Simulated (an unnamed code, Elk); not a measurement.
**Core levels of MoS₂**

```
Mo S
1.0
     1.58150    0.91308    6.12333
    -1.58150    0.91308    6.12333
     0.00000   -1.82616    6.12333
Mo S
1 2
Direct
  0.00000 0.00000 0.00000
  0.74840 0.74840 0.74840
  0.58490 0.58490 0.58490
```

Atoms are numbered in the order listed.

The geometry is COD entry 9007661, unchecked; take it as a test cell.

Level of theory: DFT, PBE, all-electron APW+lo, Dirac cores, scalar-relativistic bands in Elk 11.2.3 with local patches.

The runs use a Γ-centred 12×12×12 k mesh, Fermi–Dirac smearing of 0.0544 eV, R·Kmax = 8 on the mean sphere radius, lmax = 10, no spin polarisation; local orbitals for empty d or f shells were added to the species files; the unnamed code's LAPW agrees with Elk's plain run of this crystal within 0.15 eV in the gap (where the two part, Elk's levels and gaps are left out).

Levels are Kohn–Sham eigenvalues in eV below the valence-band top. Cores are solved by the Dirac equation on point nuclei, without Breit or QED terms; the bands are scalar-relativistic. These are initial-state values: measured binding energies are usually larger (except deep s levels of the heaviest atoms), while splittings and shifts carry over better.

Mo1 (sphere radius 2.22 bohr, 39.39 e inside): 1s 19810.7, 2s 2795.4, 2p1/2 2571.4, 2p3/2 2464.8, 3s 473.78, 3p1/2 388.53, 3p3/2 370.99, 3d3/2 220.37, 3d5/2 217.05
S2 (sphere radius 1.88 bohr, 13.54 e inside): 1s 2400.0, 2s 206.14, 2p1/2 151.76, 2p3/2 150.50
S3 (sphere radius 1.88 bohr, 13.54 e inside): 1s 2400.0, 2s 206.14, 2p1/2 151.76, 2p3/2 150.50

Q: What are the spin–orbit splittings of the core shells of S3?

A: 2p 1.3 eV.

Shifts from these values (positive: deeper below the valence-band top) under changes of the run:

```tsv
change	Mo1 1s (eV)	Mo1 3d5/2 (eV)	S2 1s (eV)	S2 2p3/2 (eV)	S3 1s (eV)	S3 2p3/2 (eV)
volume scaled by 0.94	?	?	+0.07	+0.11	+0.07	+0.11
volume scaled by 0.98	-0.04	-0.03	+0.02	+0.03	+0.02	+0.03
volume scaled by 1.01	+0.02	+0.01	-0.01	-0.02	-0.01	-0.02
volume scaled by 1.04	+0.07	+0.05	-0.04	-0.06	-0.04	-0.06
```

Q: What belongs in the row "volume scaled by 0.94", column "Mo1 3d5/2 (eV)"?

A: -0.08.

Q: Give the missing entry: row "volume scaled by 0.94", column "Mo1 1s (eV)".

A: -0.12.

Wall times with 3 atoms in the input: unnamed code, 2.3 min, on one thread. The times give a sense of scale. The hosts were shared with other jobs. The unnamed code was a development build.
